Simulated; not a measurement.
Ca3V2O8: 17O NMR of the central transition

Cell: a computed structure from the Materials Project (it need not be an observed phase), taken as it stands.

Space group C2/m (No. 12); a = 9.5894, b = 5.5216, c = 7.0414 Å, β = 116.47°.

```
site  Wyckoff  site symmetry       x       y       z
 Ca1       4i              m  0.8063  0.0000  0.4109
 Ca3       2a            2/m  0.0000  0.0000  0.0000
   V       4i              m  0.5968  0.0000  0.7880
  O6       8j              1  0.4834  0.2556  0.6978
  O7       4i              m  0.6843  0.0000  0.0564
  O8       4i              m  0.2635  0.0000  0.3028
```

One atom of each set is listed; the run and its k-mesh use a cell of 13 atoms with edges of 5.53, 5.53, 7.04 Å.

Computed with an electronic-structure code: DFT, r2SCAN, plane waves and PAW (field gradients read without the response of the frozen cores, which leaves them typically 4 to 6 % off), scalar-relativistic, 500 eV cutoff, Γ-centred 5×5×4 k-points, Fermi–Dirac smearing 0.02 eV.

17O has I = 5/2 and Q = -25.58 mb (Pyykkö 2018); at 23.5 T its Larmor frequency is ν₀ = 135.7 MHz. Only the quadrupole interaction is simulated: positions count from each site's isotropic chemical shift, and J coupling is left out, as are shift anisotropy and dipolar coupling, which fast spinning averages.

Problem. What does the 17O spectrum (fast magic-angle spinning) show for each site?

Solution. 

| site | first shell | C_Q (MHz) | η | P_Q (MHz) | δ_QIS (ppm) | breadth (kHz) |
| --- | --- | --- | --- | --- | --- | --- |
| O6 | 1 V at 1.72 Å; also 4 Ca at 2.39–2.90 Å | 1.21 | 0.56 | 1.28 | -0.531 | 0.167 |
| O7 | 1 V at 1.69 Å; also 1 Ca at 2.24 Å | -0.777 | 0.04 | 0.777 | -0.197 | 0.0580 |
| O8 | 1 V at 1.72 Å; also 4 Ca at 2.39–2.84 Å | 1.20 | 0.58 | 1.27 | -0.523 | 0.164 |

δ_QIS = −(ν_Q²/30ν₀²)[I(I+1) − 3/4](1 + η²/3) × 10⁶ ppm with ν_Q = 3|C_Q|/[2I(2I−1)]; it falls as 1/B₀² in ppm, and the breadth as 1/B₀ in kHz.

At O7 V_zz points along its bond to V (within 1°).

The largest force is 0.4 eV/Å, so the atoms aren't at the calculated equilibrium and relaxing them would move these values.

Cost: the run behind this (13 atoms in its input) took 20 s of wall time on one thread of AMD EPYC 9R45 (Zen 5), with a peak memory of 1.1 GiB. Launch command: `dft run input.yaml --threads 1 --pin off --max-ram 3072MiB --backend cpu --events-out ev --progress --plain --runs-dir out`. The host was shared, so the time is rough. The program was a development build.
